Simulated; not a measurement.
# Ba2HN (R-3m): reference runs, part 2 of 2

Earlier steps stand in the parts before.

## (8) Single point, PBE, 24.45 Å³/atom (volume scaled by 1.02)

input.yaml

```yaml
crystal:
  lattice:
    - [2.0263315143, 1.1699030453, 6.876239729]
    - [-2.0263315143, 1.1699030453, 6.876239729]
    - [0.0, -2.3398060906, 6.876239729]
  atoms:
    - { symbol: Ba, position: [0.75996, 0.75996, 0.75996] }
    - { symbol: Ba, position: [0.24004, 0.24004, 0.24004] }
    - { symbol: "N", position: [0.5, 0.5, 0.5] }
    - { symbol: H, position: [0.0, 0.0, 0.0] }
hamiltonian:
  xc: pbe
  pseudopotentials: { kind: paw }
kpoints:
  mp_grid: { grid: [8, 8, 8] }
scf:
  occupations: { method: fermi_dirac, width: 0.05 }
output:
  forces: true
  stress: true
  eigenvalues: true
```

Potentials or basis: built-in PAW.

On the command line:

```bash
$ dft run input.yaml --threads 2 --pin off --max-ram 5120MiB --backend cpu --events-out ev --progress --plain --runs-dir out
```

Output:

```text
Warning: RAYON_NUM_THREADS=2 ignored (pool sized by the plan → 2); use --threads N
basis.fft_grid_basis auto: the FFT boxes are laid along the combinations [[1, 0, -1], [0, 1, -1], [0, 0, 1]] of the cell's own vectors, 4.053, 4.053 and 7.263 Å long. The dense box has 30×30×50 points. Along the cell's own vectors, as sized, it would have 50×50×50, 2.78 times as many. Of the 12 symmetry operations that the crystal satisfies within crystal.symmetry.tolerance (time reversal apart; of a slab, those that keep its plane) the dense box along the cell's own vectors carries 12, and the one as laid loses 8 of those. basis.fft_grid_basis: typed keeps the cell's own vectors: state it where this run's energies or levels are differenced outside the engine with another run's, or held beside a run that keeps those vectors.
Engine: dft, aarch64-unknown-linux-gnu
Pseudopotentials: kind: paw
Pseudopotential: Ba, paw, valence charge 10, recommended cutoff 420 eV (normal), Ba.paw
Pseudopotential: N, paw, valence charge 5, recommended cutoff 420 eV (normal), N.paw
Pseudopotential: H, paw, valence charge 1, recommended cutoff 420 eV (normal), H.paw
Functional definition: PBE
  parameter kappa = 0.804
  parameter beta = 0.06672455060314922
  exchange = pbe_x(kappa = kappa, mu = beta*pi^2/3)
  correlation = pbe_c(beta = beta)
Crystal: 4 atoms, lattice volume = 97.805 Å³
Basis set: ecut = 420 eV, 1913 PW (Γ), FFT grids on a1−a3, a2−a3, a3, exchange–correlation on 60×60×100 points (8 copies of the dense FFT grid, shifted against one another)
Bands: 17, of which v1, the nominal top of the filled ones, is band 13 counted from 1 (12 counted from 0)
Symmetry: 12 space group operations
Space group: R-3m (ITA 166), of the structure as read, at distance tolerance 4.6e-5 Å
k-points: 65 of 512
Non-local potential: Ba, projectors of the file, l = 0: 3, l = 1: 2, l = 2: 2, l = 3: 2
Non-local potential: N, projectors of the file, l = 0: 2, l = 1: 2, l = 2: 1
Non-local potential: H, projectors of the file, l = 0: 2, l = 1: 1
PAW form: soft (Blöchl's): semilocal exchange-correlation on the pseudo side does not see the compensation charge
PAW one-centre angular grid: Ba, 194 points (default); XC on 64 Gauss nodes
PAW one-centre angular grid: N, 110 points (default); XC on 64 Gauss nodes
PAW one-centre angular grid: H, 110 points (default); XC on 64 Gauss nodes
Initial density: superposition of atomic densities (neutral atoms: chi_scale 0, normalization atom), corrected by the library's trained network
Initial wavefunctions: pseudopotential atomic-orbital guess
Functional: x = pbe(κ = 0.804, μ = 0.2195149727645171), c = pbe(β = 0.06672455060314922)
SCF iter   1: F=—  HF=-12300.986190 eV  |F-HF|=—  |Δ(HF+E_count)|=         —  Δρ=1.38e-3  dr2=2.00e-3  ethr=1.77e-3  ⟨swp⟩=7.0  Hψ=6836  notcnv=0
preconditioner: auto → Resta (q_TF=auto, 2.188 Å⁻¹)  ε∞=3.6  [insulator: Δε(μ)=1.116 eV  Ē_g=10.893 eV  σ=0.050 eV  W_gap=1.00  n_scr=22 (ndim 8)  ℏωp=17.6 eV  f_vac=0.000  D(μ)=0.00/eV (n_scr^D=0)  ε∞_Penn≈3.6]
SCF iter   2: F=—  HF=-12300.986548 eV  |F-HF|=—  |Δ(HF+E_count)|=   3.58e-4  Δρ=8.83e-4  dr2=1.13e-3  ethr=7.70e-6  ⟨swp⟩=2.0  Hψ=2379  notcnv=0
SCF iter   3: F=—  HF=-12300.986624 eV  |F-HF|=—  |Δ(HF+E_count)|=   7.63e-5  Δρ=4.99e-4  dr2=2.77e-4  ethr=4.36e-6  ⟨swp⟩=2.0  Hψ=1323  notcnv=0
SCF iter   4: F=—  HF=-12300.986748 eV  |F-HF|=—  |Δ(HF+E_count)|=   1.24e-4  Δρ=2.56e-4  dr2=6.32e-5  ethr=1.07e-6  ⟨swp⟩=3.0  Hψ=1825  notcnv=0
SCF iter   5: F=—  HF=-12300.986803 eV  |F-HF|=—  |Δ(HF+E_count)|=   5.52e-5  Δρ=9.52e-5  dr2=1.45e-5  ethr=2.43e-7  ⟨swp⟩=2.0  Hψ=1365  notcnv=0
SCF iter   6: F=—  HF=-12300.986808 eV  |F-HF|=—  |Δ(HF+E_count)|=   4.99e-6  Δρ=1.41e-5  dr2=3.20e-7  ethr=5.57e-8  ⟨swp⟩=2.0  Hψ=1709  notcnv=0
SCF iter   7: F=-12300.986809 eV  HF=-12300.986809 eV  |F-HF|=3.22e-9  |Δ(HF+E_count)|=   3.24e-7  Δρ=2.46e-6  dr2=1.31e-8  ethr=3.85e-10  ⟨swp⟩=6.5  Hψ=5448  notcnv=0
SCF 1 converged in 7 iterations: F = -12300.986809 eV  dr2 = 1.31e-8
SCF converged after 7 iterations
Free energy (F): -12300.986809 eV
Harris-Foulkes:  -12300.986809 eV  (|F-HF|=3.22e-9)
Internal energy: -12300.986808 eV  (E = F + TS)
E sigma→0 (E₀):  -12300.986808 eV
Entropy (-TS):   -0.000001 eV (-0.000 meV/atom)
Fermi energy:    8.192865 eV
--- Per-component energies (eV) ---
  E_band       = -85.453723
  E_kinetic    = 478.415342
  E_local      = -913.548684  (includes V_loc(G=0)·N_el)
  E_nonlocal   = 161.375253
  E_hartree    = 319.569734
  E_xc         = -406.266919
  E_vxc        = -360.612523  (∫ρ·V_xc dr)
  E_paw        = -10578.634893  (= ΣΔE_a)
  E_vpaw       = -90.219231  (= ΣTr[D̂ρ^β])
  E_aug_tail   = -0.001005  (compensation charges beyond the density's cutoff)
  E_ewald      = -1361.895634
  E_smearing   = -0.000001  (= −TS)
  E_closure    = 0.000000  (closes the sum)
  Σ components = -12300.986809   (vs F -12300.986809, Δ=0.00e0)
--- Forces (eV/Å), atoms counted from 1 ---
  atom   1  Ba     0.00000000    -0.00000000     0.17438845
  atom   2  Ba     0.00000000     0.00000000    -0.17438845
  atom   3  N      0.00000000     0.00000000     0.00000000
  atom   4  H     -0.00000000     0.00000000    -0.00000000
  max |Σ_I F_I| component: 5.55e-17 eV/Å
--- Stress (GPa, compression-positive) ---
       -0.753793       0.000000       0.000000
        0.000000      -0.753793       0.000000
        0.000000       0.000000      -0.508605
  P = ⅓ Tr σ = -0.6721 GPa (-6.721 kbar)
--- Band table (eV; the first three rows and the last of 65) ---
  k-point 0: bands = ["-19.3990", "-19.2393", "-5.8153", "-4.2172", "-4.2172", "-4.1366", "-4.0979", "-4.0979", "-2.4199", "4.6439", "6.1346", "6.9734", "6.9734", "10.7066", "10.8434", "11.1366", "11.1366"]
  k-point 1: bands = ["-19.3789", "-19.2306", "-5.7657", "-4.4060", "-4.2986", "-4.2622", "-4.1370", "-4.1183", "-2.3130", "4.6419", "6.3701", "7.0404", "7.1278", "10.2513", "10.7758", "11.0279", "11.2913"]
  k-point 2: bands = ["-19.3274", "-19.2116", "-5.6926", "-4.7807", "-4.5945", "-4.3616", "-4.1920", "-4.1735", "-2.2261", "4.8045", "6.7742", "7.1718", "7.1920", "9.6917", "10.2544", "10.9372", "11.6662"]
  k-point 64: bands = ["-19.3778", "-19.2617", "-5.6349", "-4.4738", "-4.1973", "-4.1973", "-4.1188", "-4.1188", "-2.2679", "4.5726", "6.7058", "6.9992", "6.9992", "9.2416", "10.9411", "11.2697", "11.2697"]
```

Run time: 3.3 s. Hardware: 2 threads of Arm Neoverse V1, shared host; peak memory 0.4 GiB.

What came out:

```
Free energy            : -12300.9868 eV
Pressure               : -0.7 GPa
Largest force          : 0.174 eV/Å
Band gap on the k mesh : 1.11 eV, indirect (least direct gap 1.38 eV)
```

Caveat: spin-orbit coupling is left out, which moves the levels of the heavy elements.

## (9) Single point, PBE, 24.93 Å³/atom (volume scaled by 1.04)

input.yaml: that of step 8 with these lines changed.

```diff
@@ -2,5 +2,5 @@
   lattice:
-    - [2.0263315143, 1.1699030453, 6.876239729]
-    - [-2.0263315143, 1.1699030453, 6.876239729]
-    - [0.0, -2.3398060906, 6.876239729]
+    - [2.0394898799, 1.1775000312, 6.9208918875]
+    - [-2.0394898799, 1.1775000312, 6.9208918875]
+    - [0.0, -2.3550000624, 6.9208918875]
   atoms:
```

Potentials or basis: built-in PAW.

On the command line:

```bash
$ dft run input.yaml --threads 2 --pin off --max-ram 5120MiB --backend cpu --events-out ev --progress --plain --runs-dir out
```

Run time: 3.4 s. Hardware: 2 threads of Arm Neoverse V1, shared host; peak memory 0.41 GiB.

Results (log left out):

* Free energy: -12300.9741 eV
* Pressure: -1.4 GPa
* Largest force: 0.272 eV/Å
* Band gap on the k mesh: 1.14 eV, indirect (least direct gap 1.39 eV)

Caveat: spin-orbit coupling is left out, which moves the levels of the heavy elements.

## (10) Single point, PBE, 25.41 Å³/atom (volume scaled by 1.06)

input.yaml: that of step 9 with these lines changed.

```diff
@@ -2,5 +2,5 @@
   lattice:
-    - [2.0394898799, 1.1775000312, 6.9208918875]
-    - [-2.0394898799, 1.1775000312, 6.9208918875]
-    - [0.0, -2.3550000624, 6.9208918875]
+    - [2.0524806115, 1.1850002336, 6.96497519]
+    - [-2.0524806115, 1.1850002336, 6.96497519]
+    - [0.0, -2.3700004672, 6.96497519]
   atoms:
```

On the command line:

```bash
$ dft run input.yaml --threads 2 --pin off --max-ram 5120MiB --backend cpu --events-out ev --progress --plain --runs-dir out
```

It took 3.5 s on 2 threads of Arm Neoverse V1, shared host; peak memory 0.41 GiB.

The run converged. Its results:

```
Free energy            : -12300.9525 eV
Pressure               : -2.1 GPa
Largest force          : 0.363 eV/Å
Band gap on the k mesh : 1.17 eV, indirect (least direct gap 1.39 eV)
```

Caveat: spin-orbit coupling is left out, which moves the levels of the heavy elements.

## (11) Equation of state, PBE

Potentials or basis: built-in PAW.

This step only gathers the single runs of the series.

Results:

```
Equilibrium volume                        : 24.07 Å³/atom
Bulk modulus at fixed shape and positions : 44 GPa
Pressure derivative of the bulk modulus   : 4.1
```

Energy against volume, from the lowest point:
| volume (Å³/atom) | energy (meV/atom) |
| --- | --- |
| 22.534 | 15.17 |
| 23.013 | 6.91 |
| 23.492 | 1.95 |
| 23.972 | 0.00 |
| 24.451 | 0.75 |
| 24.931 | 3.93 |
| 25.410 | 9.34 |

Caveat: the cell was scaled at fixed shape and fractional positions, which overstates the stiffness of a crystal with free parameters, most of all of layers and chains.

## (12) Summary

```csv
task,cell,gap on the mesh (eV),pressure (GPa),largest force (eV/Å)
single point,as given,1.08,0.2,0.07
single point,"atoms moved at random, drawn with an rms of 0.05 Å",1.07,0.4,0.29
equation of state,as given,-,-,-
```

Alike in all rows: level PBE; potentials or basis built-in PAW; no spin polarisation; k mesh 8 × 8 × 8; cutoff (eV) 420; smearing fermi-dirac 0.05 eV.

Caveats: spin-orbit coupling is left out, which moves the levels of the heavy elements (some runs); the cell was scaled at fixed shape and fractional positions, which overstates the stiffness of a crystal with free parameters, most of all of layers and chains (some runs).

Total energies depend on the potentials used, so only differences within one code and one set of settings carry meaning.
